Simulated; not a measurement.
Input and command of a calculation (plane waves; scalar-relativistic PAW potentials unless the input names others):

```yaml
crystal:
  lattice:
    - [3.1637784734, 0.0, 0.0]
    - [-1.5818892367, 2.7399125299, 0.0]
    - [0.0, 0.0, 15.00907441]
  atoms:
    - { symbol: Ti, position: [0.6666666667, 0.3333333333, 0.9171919149] }
    - { symbol: Ti, position: [0.3333333333, 0.6666666667, 0.0828080851] }
    - { symbol: Ta, position: [0.3333333333, 0.6666666667, 0.4078785294] }
    - { symbol: Ta, position: [0.6666666667, 0.3333333333, 0.5921214706] }
    - { symbol: Al, position: [0.3333333333, 0.6666666667, 0.7584035465] }
    - { symbol: Al, position: [0.6666666667, 0.3333333333, 0.2415964535] }
    - { symbol: C, position: [0.0, 0.0, 0.5] }
    - { symbol: C, position: [0.0, 0.0, 0.0] }
basis:
  ecutwfc: "120 eV"
kpoints:
  mp_grid: { grid: [12, 12, 4] }
hamiltonian:
  xc: pbe
scf:
  occupations: { method: gaussian, width: 0.1 }
  max_iter: 75
output:
  forces: true
  eigenvalues: true
  stress: true
```

```bash
dft run input.yaml --threads 1 --pin off --max-ram 2560MiB --backend cpu --events-out ev --progress --plain --runs-dir out
```

Abridged log:
```
Basis set: ecut = 120 eV, 381 PW (Γ), exchange–correlation on 24×24×108 points (8 copies of the dense FFT grid, shifted against one another)
Bands: 40, of which v1, the nominal top of the filled ones, is band 32 counted from 1 (31 counted from 0)
Symmetry: 12 space group operations
k-points: 69 of 576
SCF iter   1: F=—  HF=-26313.335769 eV  |F-HF|=—  |Δ(HF+E_count)|=         —  Δρ=2.42e-1  dr2=9.32e1  ethr=1.77e-3  ⟨swp⟩=6.1  Hψ=11793  notcnv=0
SCF iter   2: F=—  HF=-26287.176301 eV  |F-HF|=—  |Δ(HF+E_count)|=    2.62e1  Δρ=1.31e-1  dr2=2.44e1  ethr=1.77e-3  ⟨swp⟩=3.3  Hψ=6609  notcnv=0  defer=162
SCF iter   3: F=—  HF=-26278.058964 eV  |F-HF|=—  |Δ(HF+E_count)|=    9.12e0  Δρ=2.56e-2  dr2=7.72e0  ethr=1.77e-3  ⟨swp⟩=6.8  Hψ=11181  notcnv=0  defer=148
SCF iter   4: F=—  HF=-26277.843979 eV  |F-HF|=—  |Δ(HF+E_count)|=   2.15e-1  Δρ=7.80e-3  dr2=6.25e-1  ethr=1.77e-3  ⟨swp⟩=3.6  Hψ=5296  notcnv=0  defer=136
SCF iter   5: F=—  HF=-26277.818402 eV  |F-HF|=—  |Δ(HF+E_count)|=   2.56e-2  Δρ=2.49e-3  dr2=5.64e-2  ethr=9.77e-4  ⟨swp⟩=2.6  Hψ=3068  notcnv=0  defer=136
SCF iter   6: F=—  HF=-26277.815500 eV  |F-HF|=—  |Δ(HF+E_count)|=   2.90e-3  Δρ=5.07e-4  dr2=7.88e-4  ethr=8.82e-5  ⟨swp⟩=2.0  Hψ=3085  notcnv=0  defer=134
SCF iter   7: F=—  HF=-26277.815533 eV  |F-HF|=—  |Δ(HF+E_count)|=   3.28e-5  Δρ=2.47e-4  dr2=5.22e-4  ethr=1.23e-6  ⟨swp⟩=2.4  Hψ=3812  notcnv=0  defer=135
SCF iter   8: F=—  HF=-26277.815504 eV  |F-HF|=—  |Δ(HF+E_count)|=   2.83e-5  Δρ=9.24e-5  dr2=1.02e-4  ethr=8.16e-7  ⟨swp⟩=1.2  Hψ=2665  notcnv=0  defer=134
SCF iter   9: F=—  HF=-26277.815498 eV  |F-HF|=—  |Δ(HF+E_count)|=   6.38e-6  Δρ=2.92e-5  dr2=7.80e-6  ethr=1.60e-7  ⟨swp⟩=1.3  Hψ=2658  notcnv=0  defer=134
SCF iter  10: F=—  HF=-26277.807224 eV  |F-HF|=—  |Δ(HF+E_count)|=   8.27e-3  Δρ=6.25e-5  dr2=1.08e-5  ethr=1.22e-8  ⟨swp⟩=3.0  Hψ=5113  notcnv=0  defer=134
SCF iter  11: F=—  HF=-26277.807223 eV  |F-HF|=—  |Δ(HF+E_count)|=   3.41e-7  Δρ=5.79e-5  dr2=9.38e-6  ethr=1.22e-8  ⟨swp⟩=1.0  Hψ=2636  notcnv=0  defer=134
SCF iter  12: F=—  HF=-26277.807222 eV  |F-HF|=—  |Δ(HF+E_count)|=   1.14e-6  Δρ=3.39e-5  dr2=3.25e-6  ethr=1.22e-8  ⟨swp⟩=1.4  Hψ=2689  notcnv=0  defer=134
SCF iter  13: F=—  HF=-26277.807222 eV  |F-HF|=—  |Δ(HF+E_count)|=   4.89e-7  Δρ=1.17e-5  dr2=4.54e-7  ethr=5.08e-9  ⟨swp⟩=2.2  Hψ=3749  notcnv=0  defer=134
SCF iter  14: F=—  HF=-26277.807222 eV  |F-HF|=—  |Δ(HF+E_count)|=   1.69e-7  Δρ=2.19e-5  dr2=1.39e-6  ethr=1.56e-10  ⟨swp⟩=12.5  Hψ=12504  notcnv=0  recentre
SCF iter  15: F=-26277.807222 eV  HF=-26277.807222 eV  |F-HF|=6.77e-8  |Δ(HF+E_count)|=   2.32e-7  Δρ=5.40e-6  dr2=8.57e-8  ethr=1.56e-10  ⟨swp⟩=2.1  Hψ=8968  notcnv=0
SCF 1 converged in 15 iterations: F = -26277.807222 eV  dr2 = 8.57e-8
SCF converged after 15 iterations
Free energy (F): -26277.807222 eV
Harris-Foulkes:  -26277.807222 eV  (|F-HF|=6.77e-8)
Internal energy: -26277.791879 eV  (E = F + TS)
E sigma→0 (E₀):  -26277.799550 eV
Entropy (-TS):   -0.015343 eV (-1.918 meV/atom)
Fermi energy:    12.430205 eV
--- Forces (eV/Å), atoms counted from 1 ---
  atom   1  Ti     0.00000000     0.00000000    -0.89448970
  atom   2  Ti     0.00000000     0.00000000     0.89448970
  atom   3  Ta     0.00000000     0.00000000    -0.44651694
  atom   4  Ta     0.00000000     0.00000000     0.44651694
  atom   5  Al     0.00000000     0.00000000    -0.58611128
  atom   6  Al     0.00000000     0.00000000     0.58611128
  atom   7  C      0.00000000     0.00000000     0.00000000
  atom   8  C      0.00000000     0.00000000     0.00000000
--- Stress (GPa, compression-positive) ---
       -9.462028       0.000000       0.000000
        0.000000      -9.462028       0.000000
        0.000000       0.000000     -14.265696
  P = ⅓ Tr σ = -11.0633 GPa (-110.633 kbar)
```

Question: Find the fault.

Answer: The fault is a cutoff far too low (basis.ecutwfc: 420 → "120 eV", the first being the value of the sound run). Setting it back cures it. The log, from which this was withheld above, says: «Warning: basis.ecutwfc = 120 eV is below the records' recommended 420 eV, and the density's cutoff is lower with it unless basis.ecutrho_ratio is high enough to keep the records' density cutoff: compare with a run at a higher cutoff» The run converged all the same, with an energy at zero smearing 20.8 eV/atom above the reference's, pressure -11.06 GPa, largest force 0.894 eV/Å, no gap on the mesh, so convergence alone doesn't show that an input is right. A reference run from the same start on usual settings converged with pressure -19.97 GPa, largest force 1.607 eV/Å, no gap on the mesh.

It took 21 s on 1 thread of Intel(R) Xeon(R) Processor @ 2.50GHz (Skylake/Cascade Lake) (shared host), peak memory 0.38 GiB.